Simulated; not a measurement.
Crystal: MnIr.

```
CELL_PARAMETERS angstrom
2.72590 0.00000 0.00000
0.00000 2.72590 0.00000
0.00000 0.00000 3.64300
ATOMIC_POSITIONS crystal
Ir 0.00000 0.00000 0.00000
Mn 0.50000 0.50000 0.50000
```

Program: an electronic-structure code. Alike in all runs: task band structure; potentials or basis all-electron LAPW, scalar-relativistic; spin collinear, ferromagnetic start; cell as given; k mesh 10 × 10 × 7; cutoff (eV) 280; smearing fermi-dirac 0.05 eV; basis error allowed 0.001 eV/atom.

**Question.** Order these runs on this cell by their pressure, lowest first.
A. level PBEsol
B. level LDA
C. level r2SCAN

**Answer.** B (-28.1 GPa), A (-20.2 GPa), C (4.9 GPa).

Caveats: the starting moments weren't kept; the pressure on the cell as given is tens of GPa (some runs).

Run times: 3 timed runs behind this (inputs of 2 atoms) took 51 to 85 s of wall time each, on 2 threads of Arm Neoverse V1. The hosts were shared, and the program was a development build.
